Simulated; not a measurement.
# CdIn2Te4: the cell at several levels of theory, part 2 of 3

Plane waves. Earlier steps stand in the parts before.

## Step 3: r2SCAN: cell and atoms

Start: the result of step 2.

input.yaml

```yaml
crystal:
  lattice:
    - [-3.2032993873, 3.2032993873, 6.3494486948]
    - [3.2032993873, -3.2032993873, 6.3494486948]
    - [3.2032993873, 3.2032993873, -6.3494486948]
  atoms:
    - { symbol: Cd, position: [0.0, 0.0, 0.0] }
    - { symbol: In, position: [0.5, 0.5, 0.0] }
    - { symbol: In, position: [0.25, 0.75, 0.5] }
    - { symbol: Te, position: [0.4109236253, 0.906747692, 0.044113635] }
    - { symbol: Te, position: [0.093252308, 0.137365943, 0.5041759333] }
    - { symbol: Te, position: [0.6331900097, 0.5890763747, 0.4958240667] }
    - { symbol: Te, position: [0.862634057, 0.3668099903, 0.955886365] }
kpoints:
  mp_grid: { grid: [6, 6, 6] }
hamiltonian:
  xc: r2scan
scf:
  occupations: { method: fermi_dirac, width: 0.02 }
relax:
  f_tol: 0.005
  cell: {}
output:
  write_density: true
  write_potential: true
  elf: true
  volumetric_format: npy
```

Started as:

```console
> dft run input.yaml --threads 2 --pin off --max-ram 29491MiB --backend cpu --events-out ev --progress --plain --runs-dir out
```

The log of the run:

```text
Engine: dft, x86_64-unknown-linux-gnu
Pseudopotentials: kind: paw
Pseudopotential: Cd, paw, valence charge 20, recommended cutoff 500 eV (meta_gga), Cd.paw
Pseudopotential: In, paw, valence charge 13, recommended cutoff 500 eV (meta_gga), In.paw
Pseudopotential: Te, paw, valence charge 16, recommended cutoff 500 eV (meta_gga), Te.paw
Functional definition: r2SCAN
  parameter k0 = 0.174
  parameter k1 = 0.065
  parameter a1 = 4.9479
  exchange = r2scan_x(k0 = k0, k1 = k1, a1 = a1)
  correlation = r2scan_c
Crystal: 7 atoms, lattice volume = 260.610 Å³
Basis set: ecut = 500 eV, 6563 PW (Γ), exchange–correlation on 240×240×240 points (64 copies of the dense FFT grid, shifted against one another)
Bands: 66, of which v1, the nominal top of the filled ones, is band 55 counted from 1 (54 counted from 0)
Symmetry: 4 space group operations
Space group: I-4 (ITA 82), of the structure as read, at distance tolerance 6.4e-5 Å
k-points: 36 of 216 (time reversal used)
Non-local potential: Cd, projectors of the file, l = 0: 3, l = 1: 2, l = 2: 2, l = 3: 1
Non-local potential: In, projectors of the file, l = 0: 2, l = 1: 2, l = 2: 2, l = 3: 2
Non-local potential: Te, projectors of the file, l = 0: 2, l = 1: 2, l = 2: 2, l = 3: 2
PAW form: soft (Blöchl's): semilocal exchange-correlation on the pseudo side does not see the compensation charge
PAW frozen core: Cd, regenerated for the run's functional (the file was generated under x = pbe(κ = 0.804, μ = 0.2195149727645171), c = pbe(β = 0.06672455060314922))
PAW frozen core: In, regenerated for the run's functional (the file was generated under x = pbe(κ = 0.804, μ = 0.2195149727645171), c = pbe(β = 0.06672455060314922))
PAW frozen core: Te, regenerated for the run's functional (the file was generated under x = pbe(κ = 0.804, μ = 0.2195149727645171), c = pbe(β = 0.06672455060314922))
PAW one-centre angular grid: Cd, 590 points (default); XC on 160 Gauss nodes
PAW one-centre angular grid: In, 590 points (default); XC on 289 of its mesh's 2783 points in the sphere
PAW one-centre angular grid: Te, 590 points (default); XC on 160 Gauss nodes
Initial density: superposition of atomic densities (neutral atoms: chi_scale 0, normalization atom), corrected by the library's trained network
Initial wavefunctions: pseudopotential atomic-orbital guess
Functional: x = r2scan, c = r2scan; τ floored in thin density (d = 2e-4 eV/Å³)
SCF iter   1: F=—  HF=-47474.649834 eV  |F-HF|=—  |Δ(HF+E_count)|=         —  Δρ=4.74e-3  dr2=3.81e-2  dr2_τ=2.21e-2  ethr=1.77e-3  ⟨swp⟩=6.7  Hψ=8878  notcnv=0  defer=15
preconditioner: auto → Resta (q_TF=auto, 2.363 Å⁻¹)  ε∞=3.0  [insulator: Δε(μ)=1.228 eV  Ē_g=12.728 eV  σ=0.020 eV  W_gap=1.00  n_scr=60 (ndim 8)  ℏωp=18.1 eV  f_vac=0.121  D(μ)=0.00/eV (n_scr^D=0)  ε∞_Penn≈3.0]
SCF iter   2: F=—  HF=-47474.665593 eV  |F-HF|=—  |Δ(HF+E_count)|=   1.58e-2  Δρ=2.21e-3  dr2=9.00e-3  dr2_τ=5.78e-4  ethr=3.46e-5  ⟨swp⟩=3.0  Hψ=4204  notcnv=0  defer=158
SCF iter   3: F=—  HF=-47474.667117 eV  |F-HF|=—  |Δ(HF+E_count)|=   1.52e-3  Δρ=4.94e-4  dr2=5.61e-4  dr2_τ=1.49e-5  ethr=8.18e-6  ⟨swp⟩=3.0  Hψ=4436  notcnv=0  defer=158
SCF iter   4: F=—  HF=-47474.667304 eV  |F-HF|=—  |Δ(HF+E_count)|=   1.88e-4  Δρ=1.02e-4  dr2=3.63e-5  dr2_τ=1.53e-6  ethr=5.10e-7  ⟨swp⟩=2.0  Hψ=3186  notcnv=0  defer=158
SCF iter   5: F=—  HF=-47474.667369 eV  |F-HF|=—  |Δ(HF+E_count)|=   6.48e-5  Δρ=3.30e-5  dr2=3.75e-6  dr2_τ=1.13e-7  ethr=3.30e-8  ⟨swp⟩=2.0  Hψ=4052  notcnv=0  defer=158
SCF iter   6: F=—  HF=-47474.667371 eV  |F-HF|=—  |Δ(HF+E_count)|=   2.13e-6  Δρ=1.04e-5  dr2=3.17e-7  dr2_τ=7.39e-9  ethr=3.41e-9  ⟨swp⟩=2.0  Hψ=4162  notcnv=0  defer=158
SCF iter   7: F=-47474.667372 eV  HF=-47474.667372 eV  |F-HF|=2.80e-8  |Δ(HF+E_count)|=   1.47e-7  Δρ=5.00e-6  dr2=6.02e-8  dr2_τ=2.44e-9  ethr=9.09e-11  ⟨swp⟩=9.8  Hψ=15191  notcnv=0
SCF 1 converged in 7 iterations: F = -47474.667372 eV  dr2 = 6.02e-8
relax step   1: F+E_penalty+E_count = -47474.66737152 eV  Δ(F+E_penalty+E_count) = +0.000e0 eV  max|allowed force component| = 1.457e-1 eV/Å  Δτ_max = 0.0000 Å  P = -1.117 GPa  Ω = 260.610 Å³  (7 SCF iters, dr2 threshold 1.00e-7 eV, accepted)
Crystal: 7 atoms, lattice volume = 252.468 Å³
Basis set: ecut = 500 eV, 6451 PW (Γ), exchange–correlation on 240×240×240 points (64 copies of the dense FFT grid, shifted against one another)
Initial density: handed on by an earlier stage of this run
Initial wavefunctions: those handed on with the density
iter 1 solved again at ethr=6.72e-6 eV; its pass at ethr=3.10e-3 eV (dr2=7.39e-3 eV) is discarded
SCF iter   1: F=—  HF=-47474.578087 eV  |F-HF|=—  |Δ(HF+E_count)|=         —  Δρ=1.82e-3  dr2=7.14e-3  dr2_τ=1.26e-1  ethr=6.72e-6  ⟨swp⟩=3.5  Hψ=11021  notcnv=0
preconditioner: auto → Resta (q_TF=auto, 2.376 Å⁻¹)  ε∞=3.0  [insulator: Δε(μ)=1.373 eV  Ē_g=12.887 eV  σ=0.020 eV  W_gap=1.00  n_scr=60 (ndim 8)  ℏωp=18.4 eV  f_vac=0.109  D(μ)=0.00/eV (n_scr^D=0)  ε∞_Penn≈3.0]
SCF iter   2: F=—  HF=-47474.679441 eV  |F-HF|=—  |Δ(HF+E_count)|=   1.01e-1  Δρ=1.09e-3  dr2=2.76e-3  dr2_τ=6.05e-5  ethr=6.49e-6  ⟨swp⟩=3.2  Hψ=5292  notcnv=0
SCF iter   3: F=—  HF=-47474.679607 eV  |F-HF|=—  |Δ(HF+E_count)|=   1.66e-4  Δρ=5.45e-4  dr2=6.69e-4  dr2_τ=9.40e-6  ethr=2.51e-6  ⟨swp⟩=2.3  Hψ=2816  notcnv=0
SCF iter   4: F=—  HF=-47474.679835 eV  |F-HF|=—  |Δ(HF+E_count)|=   2.28e-4  Δρ=9.89e-5  dr2=2.79e-5  dr2_τ=1.71e-6  ethr=6.08e-7  ⟨swp⟩=2.0  Hψ=3130  notcnv=0
SCF iter   5: F=—  HF=-47474.679846 eV  |F-HF|=—  |Δ(HF+E_count)|=   1.06e-5  Δρ=4.57e-5  dr2=4.95e-6  dr2_τ=9.32e-8  ethr=2.54e-8  ⟨swp⟩=2.0  Hψ=4320  notcnv=0
SCF iter   6: F=—  HF=-47474.679847 eV  |F-HF|=—  |Δ(HF+E_count)|=   1.86e-6  Δρ=1.34e-5  dr2=7.61e-7  dr2_τ=1.47e-8  ethr=4.50e-9  ⟨swp⟩=2.0  Hψ=4320  notcnv=0
SCF iter   7: F=-47474.679847 eV  HF=-47474.679847 eV  |F-HF|=8.50e-9  |Δ(HF+E_count)|=   5.16e-8  Δρ=7.80e-6  dr2=1.30e-7  dr2_τ=1.43e-9  ethr=6.36e-10  ⟨swp⟩=9.9  Hψ=15518  notcnv=0
SCF 2 converged in 7 iterations: F = -47474.679847 eV  dr2 = 1.30e-7
relax step   2: F+E_penalty+E_count = -47474.67984744 eV  Δ(F+E_penalty+E_count) = -1.248e-2 eV  max|allowed force component| = 1.647e-1 eV/Å  Δτ_max = 0.0500 Å  P = +0.774 GPa  Ω = 252.468 Å³  energy of the carried Pulay correction = +9.850e-4 eV  (7 SCF iters, dr2 threshold 7.00e-7 eV, accepted)
Crystal: 7 atoms, lattice volume = 254.109 Å³
Basis set: ecut = 500 eV, 6491 PW (Γ), exchange–correlation on 240×240×240 points (64 copies of the dense FFT grid, shifted against one another)
iter 1 solved again at ethr=2.97e-6 eV; its pass at ethr=3.10e-3 eV (dr2=3.27e-3 eV) is discarded
SCF iter   1: F=—  HF=-47474.664406 eV  |F-HF|=—  |Δ(HF+E_count)|=         —  Δρ=1.22e-3  dr2=3.67e-3  dr2_τ=4.90e-2  ethr=2.97e-6  ⟨swp⟩=3.0  Hψ=10801  notcnv=0
preconditioner: auto → Resta (q_TF=auto, 2.373 Å⁻¹)  ε∞=3.1  [insulator: Δε(μ)=1.356 eV  Ē_g=12.809 eV  σ=0.020 eV  W_gap=1.00  n_scr=60 (ndim 8)  ℏωp=18.3 eV  f_vac=0.112  D(μ)=0.00/eV (n_scr^D=0)  ε∞_Penn≈3.1]
SCF iter   2: F=—  HF=-47474.696153 eV  |F-HF|=—  |Δ(HF+E_count)|=   3.17e-2  Δρ=7.41e-4  dr2=8.99e-4  dr2_τ=1.53e-5  ethr=2.97e-6  ⟨swp⟩=2.8  Hψ=4750  notcnv=0
SCF iter   3: F=—  HF=-47474.696435 eV  |F-HF|=—  |Δ(HF+E_count)|=   2.82e-4  Δρ=1.99e-4  dr2=8.33e-5  dr2_τ=3.32e-6  ethr=8.17e-7  ⟨swp⟩=2.0  Hψ=3780  notcnv=0
SCF iter   4: F=—  HF=-47474.696519 eV  |F-HF|=—  |Δ(HF+E_count)|=   8.46e-5  Δρ=6.10e-5  dr2=1.04e-5  dr2_τ=6.26e-7  ethr=7.57e-8  ⟨swp⟩=2.0  Hψ=4320  notcnv=0
SCF iter   5: F=—  HF=-47474.696523 eV  |F-HF|=—  |Δ(HF+E_count)|=   3.79e-6  Δρ=2.10e-5  dr2=1.07e-6  dr2_τ=2.63e-8  ethr=9.46e-9  ⟨swp⟩=2.0  Hψ=4320  notcnv=0
SCF iter   6: F=-47474.696524 eV  HF=-47474.696524 eV  |F-HF|=1.54e-8  |Δ(HF+E_count)|=   1.03e-6  Δρ=6.06e-6  dr2=8.30e-8  dr2_τ=3.40e-9  ethr=6.36e-10  ⟨swp⟩=10.0  Hψ=15666  notcnv=0
SCF 3 converged in 6 iterations: F = -47474.696524 eV  dr2 = 8.30e-8
relax step   3: F+E_penalty+E_count = -47474.69652402 eV  Δ(F+E_penalty+E_count) = -1.668e-2 eV  max|allowed force component| = 1.208e-2 eV/Å  Δτ_max = 0.0375 Å  P = +0.000 GPa  Ω = 254.109 Å³  energy of the carried Pulay correction = +7.839e-4 eV  (6 SCF iters, dr2 threshold 7.00e-7 eV, accepted)
Crystal: 7 atoms, lattice volume = 254.193 Å³
iter 1 solved again at ethr=4.42e-8 eV; its pass at ethr=3.10e-3 eV (dr2=4.86e-5 eV) is discarded
SCF iter   1: F=—  HF=-47474.696311 eV  |F-HF|=—  |Δ(HF+E_count)|=         —  Δρ=1.30e-4  dr2=5.43e-5  dr2_τ=5.14e-4  ethr=4.42e-8  ⟨swp⟩=3.0  Hψ=8785  notcnv=0
preconditioner: auto → Resta (q_TF=auto, 2.373 Å⁻¹)  ε∞=3.0  [insulator: Δε(μ)=1.354 eV  Ē_g=12.811 eV  σ=0.020 eV  W_gap=1.00  n_scr=60 (ndim 8)  ℏωp=18.3 eV  f_vac=0.112  D(μ)=0.00/eV (n_scr^D=0)  ε∞_Penn≈3.0]
SCF iter   2: F=—  HF=-47474.696590 eV  |F-HF|=—  |Δ(HF+E_count)|=   2.79e-4  Δρ=7.82e-5  dr2=9.62e-6  dr2_τ=1.67e-7  ethr=4.42e-8  ⟨swp⟩=2.0  Hψ=3924  notcnv=0
SCF iter   3: F=—  HF=-47474.696635 eV  |F-HF|=—  |Δ(HF+E_count)|=   4.45e-5  Δρ=2.55e-5  dr2=1.11e-6  dr2_τ=3.68e-8  ethr=8.74e-9  ⟨swp⟩=3.0  Hψ=4212  notcnv=0
SCF iter   4: F=—  HF=-47474.696635 eV  |F-HF|=—  |Δ(HF+E_count)|=   6.05e-7  Δρ=4.26e-6  dr2=5.34e-8  dr2_τ=1.78e-9  ethr=1.01e-9  ⟨swp⟩=2.0  Hψ=3132  notcnv=0
SCF iter   5: F=-47474.696635 eV  HF=-47474.696635 eV  |F-HF|=4.31e-9  |Δ(HF+E_count)|=   3.48e-8  Δρ=1.43e-6  dr2=4.81e-9  dr2_τ=1.26e-10  ethr=8.29e-12  ⟨swp⟩=9.0  Hψ=14188  notcnv=0
SCF 4 converged in 5 iterations: F = -47474.696635 eV  dr2 = 4.81e-9
relax step   4: F+E_penalty+E_count = -47474.69663536 eV  Δ(F+E_penalty+E_count) = -1.113e-4 eV  max|allowed force component| = 3.676e-3 eV/Å  Δτ_max = 0.0039 Å  P = +0.034 GPa  Ω = 254.193 Å³  energy of the carried Pulay correction = +7.737e-4 eV  (5 SCF iters, dr2 threshold 9.12e-9 eV, accepted)
Initial wavefunctions: pseudopotential atomic-orbital guess (no wavefunctions were taken with the density)
iter 1 solved again at ethr=1.42e-7 eV; its pass at ethr=3.10e-3 eV (dr2=1.56e-4 eV) is discarded
SCF iter   1: F=—  HF=-47474.695872 eV  |F-HF|=—  |Δ(HF+E_count)|=         —  Δρ=2.24e-5  dr2=1.65e-7  dr2_τ=1.77e-6  ethr=1.42e-7  ⟨swp⟩=4.1  Hψ=15971  notcnv=0
preconditioner: auto → Resta (q_TF=auto, 2.373 Å⁻¹)  ε∞=3.0  [insulator: Δε(μ)=1.354 eV  Ē_g=12.812 eV  σ=0.020 eV  W_gap=1.00  n_scr=60 (ndim 8)  ℏωp=18.3 eV  f_vac=0.112  D(μ)=0.00/eV (n_scr^D=0)  ε∞_Penn≈3.0]
SCF iter   2: F=—  HF=-47474.695920 eV  |F-HF|=—  |Δ(HF+E_count)|=   4.80e-5  Δρ=1.14e-5  dr2=4.41e-8  dr2_τ=3.37e-8  ethr=1.50e-10  ⟨swp⟩=2.4  Hψ=4415  notcnv=0
SCF iter   3: F=—  HF=-47474.695920 eV  |F-HF|=—  |Δ(HF+E_count)|=   1.25e-7  Δρ=1.35e-6  dr2=1.16e-9  dr2_τ=6.93e-10  ethr=4.01e-11  ⟨swp⟩=2.0  Hψ=4320  notcnv=0
SCF iter   4: F=—  HF=-47474.695920 eV  |F-HF|=—  |Δ(HF+E_count)|=   2.23e-9  Δρ=1.87e-7  dr2=8.85e-11  dr2_τ=4.57e-12  ethr=1.05e-12  ⟨swp⟩=2.0  Hψ=4356  notcnv=0
SCF iter   5: F=-47474.695920 eV  HF=-47474.695920 eV  |F-HF|=0.00e0  |Δ(HF+E_count)|=  6.55e-11  Δρ=9.21e-8  dr2=2.11e-11  dr2_τ=6.17e-13  ethr=1.00e-12  ⟨swp⟩=7.2  Hψ=10619  notcnv=0
SCF 5 converged in 5 iterations: F = -47474.695920 eV  dr2 = 2.11e-11
relax step   5: F+E_penalty+E_count = -47474.69592019 eV  Δ(F+E_penalty+E_count) = +7.152e-4 eV  max|allowed force component| = 3.668e-3 eV/Å  Δτ_max = 0.0000 Å  P = +0.031 GPa  Ω = 254.193 Å³  stress off target by 3.21e-2 GPa  SCF on the basis re-selected at this cell (its energy is not comparable with the rows above)  (5 SCF iters)
basis re-selected at this cell: Δ(F+E_penalty+E_count) = +7.152e-4 eV, ΔP = -0.003 GPa vs the last step (what re-selecting the basis moved, of the pressure what is left beyond the Pulay correction that the steps carried, after the strain that the cell walked since its last selection, with what the two solves' SCF thresholds leave and, on support functions, any second-order correction that the steps lacked; it is no measure of the basis error at this ecutwfc). This SCF's stress stands 3.21e-2 GPa from its target on what of the cell is left free (relax.cell.stress_tol is 5.00e-2 GPa) and its largest allowed force component is 3.67e-3 eV/Å (relax.f_tol is 5.00e-3 eV/Å): within both
SCF converged after 5 iterations
Free energy (F): -47474.695920 eV
Harris-Foulkes:  -47474.695920 eV  (|F-HF|=0.00e0)
Internal energy: -47474.695920 eV  (E = F + TS)
E sigma→0 (E₀):  -47474.695920 eV
Fermi energy:    6.977839 eV
--- Per-component energies (eV) ---
  E_band       = -1902.630913
  E_kinetic    = 1709.673474
  E_local      = -12841.854534  (includes V_loc(G=0)·N_el)
  E_nonlocal   = -470.093990
  E_hartree    = 6649.841298
  E_xc         = -1028.452134
  E_vxc        = -902.531426  (∫ρ·V_xc dr)
  E_paw        = -31223.346920  (= ΣΔE_a)
  E_vpaw       = -2756.864221  (= ΣTr[D̂ρ^β])
  E_aug_tail   = -0.000130  (compensation charges beyond the density's cutoff)
  E_vtau       = 59.357436  (kinetic-family band-sum trace: ∫τ·v_τ [+ j·A + Jᵃ·Aᵃ] dr)
  E_ewald      = -10272.968727
  E_core_change = 2.505743  (= ΣΔE_core)
  E_smearing   = -0.000000  (= −TS)
  E_closure    = 0.000000  (closes the sum)
  Σ components = -47474.695920   (vs F -47474.695920, Δ=0.00e0)
--- Forces (eV/Å), atoms counted from 1 ---
  atom   1  Cd    -0.00000000     0.00000000     0.00000000
  atom   2  In    -0.00000000     0.00000000     0.00000000
  atom   3  In     0.00000000     0.00000000     0.00000000
  atom   4  Te    -0.00144702    -0.00183967     0.00366776
  atom   5  Te    -0.00183967     0.00144702    -0.00366776
  atom   6  Te     0.00183967    -0.00144702    -0.00366776
  atom   7  Te     0.00144702     0.00183967     0.00366776
  max |Σ_I F_I| component: 1.30e-17 eV/Å
--- Stress (GPa, compression-positive) ---
        0.032064      -0.000000      -0.000000
        0.000000       0.032064      -0.000000
       -0.000000      -0.000000       0.028857
  P = ⅓ Tr σ = 0.0310 GPa (0.310 kbar)
--- Band table (eV; the first three rows and the last of 36) ---
  k-point 0: bands = ["-98.6065", "-58.7626", "-58.7544", "-58.7544", "-30.5807", "-30.5804", "-30.5796", "-30.5796", "-30.5762", "-30.5758", "-30.5758", "-30.5757", "-30.5067", "-30.5062", "-30.5060", "-30.5060", "-30.4818", "-30.4813", "-30.4809", "-30.4809", "-30.4645", "-30.4638", "-30.4637", "-30.4637", "-8.6428", "-8.6236", "-8.6236", "-8.5501", "-8.5411", "-8.5411", "-8.5034", "-8.4908", "-8.4720", "-8.4690", "-5.3719", "-4.1604", "-4.1604", "-4.1271", "-2.0078", "-1.9798", "-1.9174", "-1.9141", "-1.9141", "0.5833", "1.5682", "3.0061", "3.3087", "3.7032", "3.7032", "4.0586", "4.5437", "4.5437", "6.1984", "6.2928", "6.2928", "7.6467", "8.4339", "9.0232", "10.3796", "10.6298", "10.6298", "10.9384", "11.3711", "11.3711", "12.7964", "12.8692"]
  k-point 1: bands = ["-98.6065", "-58.7626", "-58.7544", "-58.7544", "-30.5806", "-30.5803", "-30.5797", "-30.5797", "-30.5762", "-30.5759", "-30.5758", "-30.5757", "-30.5067", "-30.5062", "-30.5060", "-30.5060", "-30.4818", "-30.4812", "-30.4809", "-30.4809", "-30.4644", "-30.4638", "-30.4638", "-30.4637", "-8.6468", "-8.6208", "-8.6181", "-8.5537", "-8.5466", "-8.5404", "-8.5026", "-8.4898", "-8.4724", "-8.4686", "-5.2512", "-4.2456", "-4.2283", "-4.1288", "-2.0045", "-1.9787", "-1.9590", "-1.9242", "-1.9108", "0.6724", "1.5561", "2.8327", "3.4067", "3.5694", "3.9563", "4.2069", "4.6796", "4.7994", "5.2762", "5.9163", "6.2344", "8.3958", "8.6913", "9.6619", "9.9988", "10.5118", "10.8834", "11.0036", "11.2797", "11.4965", "12.2862", "12.8642"]
  k-point 2: bands = ["-98.6065", "-58.7626", "-58.7544", "-58.7544", "-30.5803", "-30.5802", "-30.5799", "-30.5799", "-30.5761", "-30.5759", "-30.5759", "-30.5757", "-30.5065", "-30.5062", "-30.5061", "-30.5061", "-30.4818", "-30.4812", "-30.4810", "-30.4809", "-30.4643", "-30.4640", "-30.4638", "-30.4637", "-8.6531", "-8.6153", "-8.6046", "-8.5656", "-8.5561", "-8.5395", "-8.5011", "-8.4879", "-8.4733", "-8.4678", "-4.9433", "-4.4189", "-4.3388", "-4.1968", "-2.0060", "-1.9969", "-1.9736", "-1.9421", "-1.9177", "0.8016", "1.3161", "2.4638", "3.3137", "3.8065", "4.3492", "4.6295", "4.7873", "5.0432", "5.1960", "5.6246", "6.0454", "8.5009", "8.6649", "9.4374", "10.4897", "10.7743", "10.9436", "11.2690", "11.3702", "11.8510", "12.3264", "12.4496"]
  k-point 35: bands = ["-98.6065", "-58.7626", "-58.7544", "-58.7544", "-30.5806", "-30.5806", "-30.5796", "-30.5796", "-30.5762", "-30.5758", "-30.5758", "-30.5757", "-30.5067", "-30.5063", "-30.5060", "-30.5060", "-30.4821", "-30.4811", "-30.4809", "-30.4809", "-30.4647", "-30.4637", "-30.4637", "-30.4636", "-8.6296", "-8.6296", "-8.6272", "-8.5697", "-8.5338", "-8.5338", "-8.5061", "-8.4893", "-8.4719", "-8.4684", "-4.8931", "-4.7389", "-4.1690", "-4.1690", "-2.0369", "-2.0046", "-1.9767", "-1.9364", "-1.9364", "1.0644", "1.2938", "3.1685", "4.0423", "4.0783", "4.0783", "4.6493", "4.6514", "5.0456", "5.0456", "5.4354", "5.4354", "8.1371", "8.1582", "8.9441", "8.9441", "9.3050", "9.6413", "10.2931", "11.6588", "12.7159", "12.7159", "13.0909"]
--- Relaxed structure (4 steps of the walk, 4 accepted, 1 SCFs on fresh bases) ---
  F+E_penalty+E_count = -47474.69592019 eV   max|allowed force component| = 3.668e-3 eV/Å   (the final SCF, on the basis selected at the relaxed cell)
  cell:  # Å, volume = 254.1931 Å³
    - [-3.1787566836036794, 3.1787566836036794, 6.2891088429538415]
    - [3.1787566836036794, -3.1787566836036794, 6.2891088429538415]
    - [3.1787566836036794, 3.1787566836036794, -6.2891088429538415]
  atoms:
    - { symbol: Cd, position: [-1.5472649257061093e-19, 1.5472649257060983e-19, -1.1074097180226606e-33] }
    - { symbol: In, position: [0.5, 0.5, -7.703719777548943e-34] }
    - { symbol: In, position: [0.24999999999999997, 0.7500000000000001, 0.5000000000000001] }
    - { symbol: Te, position: [0.4091260423491837, 0.9042639973254161, 0.041059611519229405] }
    - { symbol: Te, position: [0.09573600267458413, 0.1367956141938135, 0.5048620450237677] }
    - { symbol: Te, position: [0.6319335691700456, 0.5908739576508163, 0.4951379549762323] }
    - { symbol: Te, position: [0.8632043858061866, 0.36806643082995427, 0.9589403884807709] }
```

Run time: 4.4 min. Hardware: 2 threads of AMD EPYC 7R13 (Zen 3), shared host; peak memory 1.6 GiB.

The path of the relaxation:

```tsv
step	energy change (meV/atom)	largest force (eV/Å)	pressure (GPa)	volume (Å³/atom)
1	0.0	0.1457	-1.12	37.230
2	-1.8	0.1647	0.77	36.067
3	-4.2	0.0121	0.00	36.301
4	-4.2	0.0037	0.03	36.313
5	-4.1	0.0037	0.03	36.313
```

Step 5 solves the same cell on a plane-wave basis chosen anew, so the energy can jump there without a move.

The table lists every geometry solved, with passes on a fresh basis, whose energies don't compare exactly with the rows above.

```
                       before   after   change
                a (Å)   6.407   6.358  -0.77 %
                c (Å)  12.699  12.578  -0.95 %
     volume (Å³/atom)  37.230  36.313  -2.46 %
shortest distance (Å)   2.846   2.815  -1.12 %
          space group     I-4     I-4     same
```

The maps below are laid out on this run's own conventional cell (a, b, c = 6.358, 6.358, 12.578 Å).

Density in a lattice plane of the grid's cell (edges 6.36 and 12.58 Å, at 0.000 of the third edge), which holds Cd and In.

Values in e/Å³, 12 rows by 6 columns:
```
 0.49  0.16  0.09  0.03  0.09  0.16
 0.03  0.09  0.11  0.04  0.11  0.09
 0.01  0.03  0.04  0.02  0.04  0.03
 0.04  0.10  0.12  0.04  0.12  0.10
 0.41  0.18  0.09  0.03  0.09  0.18
13.08  0.39  0.03  0.01  0.03  0.39
 0.41  0.15  0.06  0.03  0.06  0.15
 0.04  0.07  0.15  0.40  0.15  0.07
 0.01  0.04  0.39 13.08  0.39  0.04
 0.03  0.06  0.14  0.40  0.14  0.06
 0.49  0.13  0.05  0.03  0.05  0.13
26.48  0.46  0.03  0.01  0.03  0.46
```
Columns run along the first of these edges and rows up along the second, over one cell in 6 and 12 even steps from the bottom left corner. Atoms in the plane (fractional): Cd at (0.00, 0.00), In at (0.00, 0.50), In at (0.50, 0.25).

ELF in the same plane.

Values, 12 rows by 6 columns:
```
0.22 0.28 0.50 0.03 0.50 0.28
0.05 0.48 0.66 0.04 0.66 0.48
0.01 0.04 0.05 0.01 0.05 0.04
0.05 0.56 0.71 0.04 0.71 0.56
0.22 0.41 0.48 0.03 0.48 0.41
0.00 0.22 0.05 0.01 0.05 0.22
0.22 0.35 0.29 0.06 0.29 0.35
0.05 0.31 0.36 0.22 0.36 0.31
0.01 0.05 0.22 0.00 0.22 0.05
0.05 0.27 0.33 0.22 0.33 0.27
0.22 0.23 0.29 0.06 0.29 0.23
0.92 0.21 0.05 0.01 0.05 0.21
```
Columns run along the first of these edges and rows up along the second, over one cell in 6 and 12 even steps from the bottom left corner. Atoms in the plane (fractional): Cd at (0.00, 0.00), In at (0.00, 0.50), In at (0.50, 0.25).

Both are smooth fields of the valence electrons: close to the nuclei they are not physical.

Maxima of ELF outside the ion cores: 0.81 beside Te, off the lines to its neighbours, 1.4 Å from Te; 0.71 on the Te–In line, 1.3 Å from Te.

(Continued in part 3 of 3.)
